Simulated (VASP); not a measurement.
## TiGeSb in VASP: convergence with empty bands

TiGeSb:

```
Sb Ge Ti
1.0
     3.70220    0.00000    0.00000
     0.00000    3.70220    0.00000
     0.00000    0.00000    8.21370
Sb Ge Ti
2 2 2
Cartesian
  0.0135 1.8594 3.1513
  1.8617 0.0022 5.0440
  1.8316 1.8460 -0.0053
  0.0057 0.0101 -0.0084
  -0.0107 1.8818 6.1864
  1.8767 0.0121 2.0610
```

The cell isn't the ideal one: atoms moved at random, drawn with an rms of 0.02 Å.

```yaml
Program: VASP 6.6.1
Task: single point
Functional: PBE
Potentials_or_basis: VASP PAW PBE potentials, release 64 (Sb, Ge_h, Ti_sv)
Cutoff: 900 eV
k_mesh: 5 × 5 × 3
Occupations: gaussian, width 0.02 eV
Spin: no spin polarisation
```

These are the settings of the first run; the series varies empty bands, with any setting tied to it.

Hardware: 1 thread of Intel(R) Xeon(R) Platinum 8488C (Sapphire Rapids), on a shared host.

| empty bands | energy less the tightest run, at zero smearing (meV/atom) | SCF cycles | CPU time (s) | peak memory (GiB) |
| --- | --- | --- | --- | --- |
| 1 | 0.00 | 15 | 270 | 0.5 |
| 2 | 0.00 | 15 | 310 | 0.5 |
| 3 | 0.00 | 16 | 310 | 0.51 |
| 4 | 0.00 | 16 | 320 | 0.51 |
| 6 | 0.00 | 16 | 440 | 0.51 |
| 10 | 0.00 | 14 | 340 | 0.53 |
| 16 | 0.00 | 15 | 340 | 0.56 |

Against the tightest run, the energy stays within 1 meV/atom from 1 on. The tightest run that finished is the yardstick and may itself not be fully converged.

The run has no spin-orbit coupling, so splittings on Sb are missing.
